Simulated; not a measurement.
Cd2SeS under changes of volume

One of the cells (28.023 Å³/atom); the others are scaled copies at fixed shape and fractional positions:

```
CELL_PARAMETERS angstrom
4.29765 0.00000 0.00000
-2.14883 3.72188 0.00000
0.00000 0.00000 7.00787
ATOMIC_POSITIONS crystal
Cd 0.33333 0.66667 0.00964
Cd 0.00000 0.00000 0.49023
Se 0.33333 0.66667 0.62575
S 0.00000 0.00000 0.12238
```

The cell comes from a database or a generator and needn't be the stable form of this composition.

- Program: an electronic-structure code
- Functional: LDA
- Potentials or basis: all-electron LAPW, scalar-relativistic
- Cutoff: 246 eV (chosen from the basis error)
- Basis error allowed: 0.002 eV/atom
- k mesh: 7 × 7 × 4
- Occupations: fermi-dirac, width 0.05 eV
- Spin: no spin polarisation

```csv
volume (Å³/atom),energy over the lowest point (meV/atom),pressure (GPa),gap on the mesh (eV),largest force (eV/Å)
26.342,0.00,-2.0,0.55,0.046
26.902,8.81,-3.0,0.50,0.036
27.463,21.11,-4.0,0.46,0.027
28.023,36.49,-4.8,0.41,0.023
28.584,54.60,-5.5,0.37,0.034
29.144,75.11,-6.2,0.33,0.047
29.705,?,?,?,?
```

What does the run at 29.705 Å³/atom give?

Energy over the lowest point 97.72 meV/atom; pressure -6.7 GPa; gap on the mesh 0.29 eV; largest force 0.058 eV/Å.

Worked out: A Birch-Murnaghan fit of order 3 (a polynomial in V^(-2/3)) to the other rows has no minimum within the range. It gives 97.78 meV/atom at 29.705 Å³/atom, against the run's 97.72, and -dE/dV = -6.8 GPa, against -6.7. A straight line through the other rows of the gap, of slope -2.18 eV per unit of ln V (its deformation potential), extrapolates to 0.29 eV, against the run's 0.29.

Energies are extrapolated to zero smearing.

Spin-orbit coupling on Cd, Se is left out.

Cost: 7 timed runs behind this (LDA single point; inputs of 4 atoms) needed 49 to 66 s of wall time each (median 53 s), on 2 threads of Intel Xeon at 2.5 GHz (Skylake/Cascade Lake). Launch command: `dft run input.yaml --threads 2 --pin off --max-ram 6144MiB --backend cpu --events-out ev --progress --plain --runs-dir out`. The hosts were shared, and the program was a development build.
